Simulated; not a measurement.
All numbers below come from an electronic-structure code, DFT PBE, scalar-relativistic, plane waves, PAW. All cells share a 420 eV cutoff and Γ-centred k meshes spaced at most about 0.3 Å⁻¹ (about 0.25 or finer for metals, 2π included). No spin polarisation in the final relaxations.

Temperature and zero-point effects are left out.

Two relaxed structures of TiS:

A.

```yaml
crystal:
  lattice:
    - [3.25907, 0.00000, 0.00000]
    - [-1.62954, 2.82244, 0.00000]
    - [0.00000, 0.00000, 6.46440]
  atoms:
    - { symbol: Ti, position: [0.00000, 0.00000, 0.00000] }
    - { symbol: Ti, position: [0.00000, 0.00000, 0.50000] }
    - { symbol: S, position: [0.33333, 0.66667, 0.25000] }
    - { symbol: S, position: [0.66667, 0.33333, 0.75000] }
```

B.

```yaml
crystal:
  lattice:
    - [3.26720, 0.00000, 0.00000]
    - [-1.63360, 2.82948, 0.00000]
    - [0.00000, 0.00000, 3.21977]
  atoms:
    - { symbol: Ti, position: [0.66667, 0.33333, 0.00000] }
    - { symbol: S, position: [0.00000, 0.00000, 0.50000] }
```

Problem. Which would you expect to be lower, and how large is the difference?

Solution. B is lower, by 49 meV/atom. A has space group P6_3/mmc (No. 194), 14.9 Å³/atom and no gap on its mesh; B has the tungsten carbide type, space group P-6m2 (No. 187), 14.9 Å³/atom and no gap. Counting S atoms around Ti (those within 1.25 times the shortest such distance or 1.15 times the sum of covalent radii), A and B both have Ti 6. Origin: A is a Materials Project cell, relaxed; B is a Materials Project cell, relaxed. The part of the Crystallography Open Database at hand lists TiS in space groups No. 166, 194; sharing a group (P6_3/mmc) doesn't make a cell the listed structure.

The zero gap of P-6m2 may come from the functional, which often closes small gaps, or the cell may be a true semimetal.

The tungsten carbide arrangement lies 49 meV/atom below the NiAs-type one, although volume and Ti–S bond lengths are almost the same. Both structures share nearly the same simple hexagonal Ti sublattice, so Ti–Ti contacts hardly separate them. What changes is the placing of sulfur, which makes the sixfold site around Ti octahedral in A and trigonal prismatic in B.

Formally divalent Ti is d². A prismatic field can favour this filling by splitting the d levels so that two electrons occupy bonding states, whereas an octahedral field leaves the t2g set partly filled. This probably outweighs the closer S–S contacts in B, but a density of states would be needed to confirm it.

The order disagrees with experiment, where TiS near this composition is known in the NiAs type. A likely cause is the ideal 1:1 cell, since real titanium sulfides readily take up metal vacancies and stacking disorder. The rhombohedral form was not compared, so B is only the lower of these two.

Timing: of two of the runs behind this (PBE cell relaxation; inputs of 2 to 4 atoms), the shorter took 58 s of wall time and the longer 92 s, on one thread of Intel Xeon at 2.7 GHz. Launch command: `dft run input.yaml --threads 1 --pin off --max-ram 2560MiB --backend cpu --events-out ev --progress --plain --runs-dir out`. The hosts were shared with other jobs. The program was a development build.
